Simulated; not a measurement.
# Tb (P6_3/mmc): further runs, part 2 of 2

## Step 5: Band structure, PBE, collinear spin, ferromagnetic start

File input.yaml:

```yaml
crystal:
  lattice:
    - [3.601, 0.0, 0.0]
    - [-1.8005, 3.118557479, 0.0]
    - [0.0, 0.0, 5.6936]
  atoms:
    - { symbol: Tb, position: [0.6666666667, 0.3333333333, 0.75], spin: 6.0 }
    - { symbol: Tb, position: [0.3333333333, 0.6666666667, 0.25], spin: 6.0 }
kpoints:
  mp_grid: { grid: [9, 9, 5] }
  band_path:
    path:
      - [0.0, 0.0, 0.0]
      - [0.5, 0.0, 0.0]
      - [0.3333333333, 0.3333333333, 0.0]
      - [0.0, 0.0, 0.0]
      - [0.0, 0.0, 0.5]
      - [0.5, 0.0, 0.5]
      - [0.3333333333, 0.3333333333, 0.5]
      - [0.0, 0.0, 0.5]
    npoints: 8
scf:
  occupations: { method: fermi_dirac, width: 0.05 }
hamiltonian:
  xc: pbe
  pseudopotentials: { kind: all_electron, lapw: { basis_error: 0.001 } }
magnetization:
  spin_polarized: true
output:
  forces: true
  stress: true
  eigenvalues: true
```

Potentials or basis: all-electron LAPW, scalar-relativistic.

The run is started by

```bash
$ dft run input.yaml --threads 2 --pin off --max-ram 6144MiB --backend cpu --events-out ev --progress --plain --runs-dir out
```

The log of the run:

```text
Warning: RAYON_NUM_THREADS=2 ignored (pool sized by the plan → 2); use --threads N
LAPW: plane waves up to 6.513 Å⁻¹, error target 1.0e-3 eV per atom; small_component_spin mean_spin; Tb in spheres of 1.763 Å, 29 of its electrons in bands, Dirac shells [] (how accurate: hamiltonian.pseudopotentials.lapw.basis_error, Limitations)
Engine: dft, aarch64-unknown-linux-gnu
Pseudopotentials: kind: all_electron
Pseudopotential: Tb, LAPW, valence charge 29, lapw/all_electron/scalar/gaussian/Tb, Koelling and Harmon's equation, gaussian nucleus
Functional definition: PBE
  parameter kappa = 0.804
  parameter beta = 0.06672455060314922
  exchange = pbe_x(kappa = kappa, mu = beta*pi^2/3)
  correlation = pbe_c(beta = beta)
Crystal: 2 atoms, lattice volume = 63.939 Å³
Basis set: ecut = 161.63979248699783 eV, 299 PW (Γ), exchange–correlation at level 2
Bands: 42, of which v1, the nominal top of the filled ones, is band 29 counted from 1 (28 counted from 0)
Symmetry: 24 space group operations
Space group: P63/mmc (ITA 194), of the structure as read, at distance tolerance 4.0e-5 Å
Magnetic group: BNS 194.263 (UNI 1493), of the structure as read, at distance tolerance 4.0e-5 Å
k-points: 36 of 405
Non-local potential: Tb, projectors of the file, none
[... 35 lines left out ...]
SCF iter  22: F=—  HF=-637196.780995 eV  |F-HF|=—  |Δ(HF+E_count)|=   1.74e-7  Δρ=9.69e-7 (↑9.69e-7 ↓9.23e-7)  dr2=8.36e-10  dr2_m=4.19e-10  M=12.004 μB ∫|m|=12.007 μB  β_m=0.91  ethr=1.44e-11  ⟨swp⟩=3.2  Hψ=10080  notcnv=0
SCF iter  23: F=-637196.780995 eV  HF=-637196.780995 eV  |F-HF|=3.00e-8  |Δ(HF+E_count)|=   5.94e-9  Δρ=1.41e-6 (↑1.15e-6 ↓1.41e-6)  dr2=8.42e-10  dr2_m=8.23e-10  M=12.003 μB ∫|m|=12.007 μB  ethr=3.97e-12 (applied; sched 1.44e-12)  ⟨swp⟩=3.0  Hψ=9289  notcnv=0
SCF 1 converged in 23 iterations: F = -637196.780995 eV  dr2 = 8.42e-10
NSCF: frozen V_eff on 57 k-points
SCF converged after 23 iterations
Magnetization: 12.0033 μB (35.0017 up, 22.9983 down)
Absolute magnetization: 12.0072 μB (∫|ρ↑−ρ↓|)
Spin contamination: 0.1167 ħ² per cell (⟨S²⟩ above its minimum at these occupations)
Per-site moments (μB) at R_I (Å): [(5.9605420647286635, 1.762574126310096), (5.9605420647286635, 1.762574126310096)]
Free energy (F): -637196.780995 eV
Harris-Foulkes:  -637196.780995 eV  (|F-HF|=3.00e-8)
Internal energy: -637196.683726 eV  (E = F + TS)
E sigma→0 (E₀):  -637196.732360 eV
Entropy (-TS):   -0.097268 eV (-48.634 meV/atom)
Fermi energy:    14.484507 eV
--- Per-component energies (eV) ---
  E_band       = -2584.804922
  E_kinetic    = 694513.250392
  E_xc         = -13989.970804
  E_electrostatic = -1317719.963314  (all electrons and nuclei)
  E_smearing   = -0.097268  (= −TS)
  E_closure    = 0.000000  (closes the sum)
  E_atoms      = -637180.589186  (free atoms, spherical and without spin; not in F)
  Σ components = -637196.780995   (vs F -637196.780995, Δ=0.00e0)
  Basis errors (estimates in eV, not in F): energy 2.5e-4 per atom: plane waves 1.9e-4 (9.8e-5 summed), levels above the bands 5.7e-45, relativity 2.2e-7, radial functions 6.2e-5, core shells 2.8e-7; eigenvalues (radial functions only) 1.0e-6; not estimated: angular momenta, meshes, grids; target (lapw.basis_error) 1.0e-3; muffin-tin radii Tb 1.763 Å
--- Forces (eV/Å), atoms counted from 1 ---
  atom   1  Tb     0.00000000     0.00000000    -0.00000000
  atom   2  Tb    -0.00000000     0.00000000     0.00000000
  max |Σ_I F_I| component: 0.00e0 eV/Å
--- Stress (GPa, compression-positive) ---
        0.123108       0.000000      -0.000000
        0.000000       0.123108       0.000000
       -0.000000       0.000000       1.069449
  P = ⅓ Tr σ = 0.4386 GPa (4.386 kbar)
--- Band table (eV; the first three rows and the last of 72) ---
  k-point 0 ↑: bands = ["-134.3692", "-134.3692", "-134.3692", "-134.3692", "-134.0831", "-134.0831", "-134.0831", "-134.0831", "-133.6792", "-133.6792", "-31.5978", "-31.5270", "-8.6049", "-8.0009", "-8.0009", "-7.8880", "-7.8880", "-7.8359", "9.5231", "10.2973", "10.2973", "10.3214", "10.3214", "10.3560", "10.3560", "10.4142", "10.4192", "10.4192", "10.4199", "10.7035", "10.7140", "10.9188", "11.0282", "12.3526", "15.8186", "16.2505", "16.2505", "16.5695", "16.9340", "16.9340", "17.4312", "17.4312"]
  k-point 1 ↑: bands = ["-134.3692", "-134.3692", "-134.3692", "-134.3692", "-134.0831", "-134.0831", "-134.0831", "-134.0831", "-133.6792", "-133.6792", "-31.5911", "-31.5338", "-8.5363", "-7.9902", "-7.9902", "-7.9148", "-7.8989", "-7.8989", "9.8138", "10.2905", "10.2905", "10.3110", "10.3110", "10.3727", "10.3727", "10.4147", "10.4193", "10.4233", "10.4233", "10.7043", "10.7122", "10.9276", "11.0142", "12.2061", "15.4972", "16.1101", "16.1101", "16.3048", "16.7008", "16.7008", "17.8916", "17.8916"]
  k-point 2 ↑: bands = ["-134.3692", "-134.3692", "-134.3692", "-134.3692", "-134.0831", "-134.0831", "-134.0831", "-134.0831", "-133.6792", "-133.6792", "-31.5735", "-31.5516", "-8.3523", "-8.1153", "-7.9622", "-7.9622", "-7.9273", "-7.9273", "10.2861", "10.2861", "10.2941", "10.2941", "10.4017", "10.4017", "10.4161", "10.4179", "10.4212", "10.4212", "10.5898", "10.7080", "10.7115", "10.9537", "10.9813", "11.5738", "15.3135", "15.7256", "16.0644", "16.0644", "16.2972", "16.2972", "18.7906", "18.7906"]
  k-point 35 ↓: bands = ["-129.1544", "-129.1544", "-129.1544", "-129.1544", "-129.1355", "-129.1355", "-129.0703", "-129.0703", "-129.0703", "-129.0703", "-28.9430", "-28.9430", "-6.6367", "-6.6367", "-6.4983", "-6.4075", "-6.0857", "-6.0857", "14.1793", "14.1950", "14.1950", "14.3888", "14.4309", "14.4309", "14.5824", "14.5824", "15.0207", "15.0207", "15.0225", "15.0397", "15.1704", "15.1704", "15.2033", "15.2665", "15.2786", "15.2786", "15.9002", "15.9002", "17.9229", "18.6738", "20.4391", "20.4391"]
```

bands.tsv:

```text
[... 71 lines left out ...]
```

Run time: 53 s. Hardware: 2 threads of Arm Neoverse V1, shared host; peak memory 0.5 GiB.

What came out:

* Free energy: -637196.7810 eV
* Pressure: 0.4 GPa
* Band gap along the path: none (metal or under the smearing width)
* Net moment: 12.00 μB per cell
* Absolute moment: 12.01 μB per cell
* Site moments: Tb +5.96 μB

Levels at the corners of the path, in eV from the Fermi level:
Spin up:
| point | band 32 | band 33 | band 34 | band 35 | band 36 | band 37 |
| --- | --- | --- | --- | --- | --- | --- |
| Γ | -3.57 | -3.46 | -2.13 | 1.33 | 1.77 | 1.77 |
| M | -3.44 | -1.85 | -1.42 | -1.03 | 0.18 | 1.41 |
| K | -3.46 | -0.94 | -0.67 | -0.67 | -0.32 | 1.09 |
| Γ | -3.57 | -3.46 | -2.13 | 1.33 | 1.77 | 1.77 |
| A | -3.53 | -3.38 | -3.38 | 0.98 | 0.98 | 1.66 |
| L | -3.47 | -1.91 | -1.91 | -0.02 | -0.02 | 1.79 |
| H | -3.46 | -0.57 | -0.57 | -0.35 | -0.35 | 0.59 |
| A | -3.53 | -3.38 | -3.38 | 0.98 | 0.98 | 1.66 |
Spin down:
```
point  band 21  band 22  band 23  band 24  band 25  band 26  band 27  band 28
    Γ    -0.19    -0.19    -0.10    -0.05     0.28     0.28     0.33     0.33
    M    -0.61    -0.08     0.01     0.03     0.07     0.31     0.37     0.38
    K    -0.05    -0.03    -0.03     0.10     0.10     0.10     0.32     0.32
    Γ    -0.19    -0.19    -0.10    -0.05     0.28     0.28     0.33     0.33
    A    -0.27    -0.27    -0.08    -0.08     0.30     0.30     0.30     0.30
    L    -0.13    -0.13     0.05     0.05     0.21     0.21     0.41     0.41
    H    -0.19    -0.19    -0.06    -0.06     0.10     0.10     0.54     0.54
    A    -0.27    -0.27    -0.08    -0.08     0.30     0.30     0.30     0.30
```

Caveat: an open f shell can end in a state above the lowest; the magnetic or orbital state may not be the lowest; spin-orbit coupling is left out, which moves the levels of the heavy elements.
